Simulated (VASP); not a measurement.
YAu:

```
Au Y
1.0
     3.55900    0.00000    0.00000
     0.00000    3.55900    0.00000
     0.00000    0.00000    3.55900
Au Y
1 1
Direct
  0.00000 0.00000 0.00000
  0.50000 0.50000 0.50000
```

| Item | Value |
| --- | --- |
| Program | VASP 6.6.1 |
| Task | single point |
| Functional | PBE |
| Potentials or basis | VASP PAW PBE potentials, release 64 (Au, Y_sv) |
| Cutoff | 520 eV |
| k mesh | 8 × 8 × 8 |
| Occupations | fermi-dirac, width 0.05 eV |
| Spin | no spin polarisation |

On this cell: pressure 3.2 GPa; largest force zero by symmetry; band gap on the k mesh none (metal or under the smearing width).

The same run follows on a disturbed copy (atoms moved at random, drawn with an rms of 0.05 Å):

```
CELL_PARAMETERS angstrom
3.55900 0.00000 0.00000
0.00000 3.55900 0.00000
0.00000 0.00000 3.55900
ATOMIC_POSITIONS crystal
Au 0.99804 0.99528 0.01834
Y 0.50179 0.48875 0.50467
```

Question: What changes?

Answer: The energy (extrapolated to zero smearing) moves by +2.2 meV/atom; pressure 3.3 GPa; largest force 0.154 eV/Å; band gap on the k mesh none (metal or under the smearing width).

Forces in eV/Å, atoms in the order of the input:
```
Au   0.037 -0.065 -0.135
Y   -0.037  0.065  0.135
```

Of two timed runs behind this (PBE single point; inputs of 2 atoms), the shorter took 21 s of wall time and the longer 1.9 min, on one MPI rank of AMD EPYC 9R45 (Zen 5). Launch command: `mpirun -np 1 vasp_std > vasp.out`. The hosts were shared with other jobs.
